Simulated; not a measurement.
# Li3Bi: energy along a strain

Li3Bi, Fm-3m, a = 6.691 Å (as given, not relaxed at this level: -2.0 GPa). The structure is a Materials Project entry; whether it is the stable form wasn't checked. The program: LDA, PAW, 420 eV, Γ-centred 10×10×10 mesh on 4 atoms, Gaussian smearing 0.05 eV; no spin polarisation. Cell vectors (Å): 0.000 3.345 3.345; 3.345 0.000 3.345; 3.345 3.345 0.000. The cell is strained by x per cent times the pattern (0 0 1 0 0 0) in the order xx yy zz yz xz xy (engineering shears), with fractional coordinates held. y is the free energy over the start, V0 = 18.722 Å³/atom.

| x (%) | y (meV/atom) |
| --- | --- |
| -2.00 | -3.79 |
| -1.50 | -3.01 |
| -1.00 | -2.12 |
| 0.00 | 0.00 |
| 0.50 | 1.21 |
| 1.50 | ? |
| 2.00 | 5.44 |

Task: Fit y = c1 x + c2 x² + c3 x³ to the other rows, get the stiffness along the pattern, and predict the missing energy.

Result: Least squares on the rows shown. y = 2.328 x + 0.2061 x² − 0.005031 x³. The clamped-ion stiffness p·C·p = 2 × 2.061 eV × 160.2 / 18.722 Å³ = 35 GPa, which is C33 in these axes (C11 of the cubic crystal) (second derivative at the start, which stands under stress). At x = 1.50 the fit asked for gives 3.94 meV/atom. The run gave 3.94 meV/atom, the same to the digits shown.

Spin–orbit coupling is left out, which can shift energies with elements as heavy as these.

Run times: 7 of the runs behind this (LDA single point; inputs of 4 atoms) took 5.1 to 7.9 s of wall time each (median 7.5 s), on one thread (processor not recorded). Launch command: `dft run input.yaml --threads 1 --pin off --max-ram 1228MiB --backend cpu --events-out ev --progress --plain --runs-dir out`. The program was a development build.
